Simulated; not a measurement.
Ga$_{2}$Pt: pressure against volume

Ga$_{2}$Pt, Fm-3m, a = 5.919 Å. The structure is a COD entry; whether it is the stable form wasn't checked. The program: PBEsol, PAW, 420 eV, Γ-centred 12×12×12 mesh on 3 atoms, Gaussian smearing 0.10 eV; no spin polarisation. Symmetry fixes shape and atoms, so the cell is only scaled; pressure is positive in compression.

| V (Å³/atom) | P (GPa) |
| --- | --- |
| 15.210 | 23.54 |
| 15.729 | 15.94 |
| 16.248 | 9.62 |
| 16.766 | ? |
| 17.285 | 0.00 |
| 17.803 | -3.61 |
| 18.322 | -6.50 |
| 19.013 | -9.43 |

Problem. Take V0 = 17.285 Å³/atom, fit the third-order Birch–Murnaghan form to the other rows, and predict the missing pressure.

Solution. With the Eulerian strain f = ½[(V0/V)^(2/3) − 1] and y = P/[3f(1 + 2f)^(5/2)], the form is the line y = B0 + 1.5 B0 (B0′ − 4) f. Rows (f, y): 0.04450, 142.5; 0.03245, 139.9; 0.02105, 137.4; -0.00975, 129.6; -0.01905, 125.3; -0.03077, 119.7. Means f = 0.006405, y = 132.40; Σ(Δf)² = 0.004635, ΣΔfΔy = 1.351; the slope is their ratio. y = 130.5 + 291.6 f GPa, so B0 = 130.5 GPa and B0′ = 4 + 2 × (291.6)/(3 × 130.5) = 5.49. At V = 16.766, f = 0.01027, y = 133.49 and P = 4.33 GPa. The run gave 4.37 GPa, so the fit is 0.04 GPa too low, within the rms miss on the fitted rows (0.09 GPa).

Spin–orbit coupling is left out, which can shift energies with elements as heavy as these.

Wall time of the runs with 3 atoms in the input, where recorded: PBEsol single point (7 runs), 4.8 to 6.6 s each; PBEsol cell relaxation, 21 s. They ran on one thread of Arm Neoverse V1. Launch command: `dft run input.yaml --threads 1 --pin off --max-ram 2560MiB --backend cpu --events-out ev --progress --plain --runs-dir out`. This isn't a like-for-like benchmark. The hosts were shared with other jobs. The program was a development build.
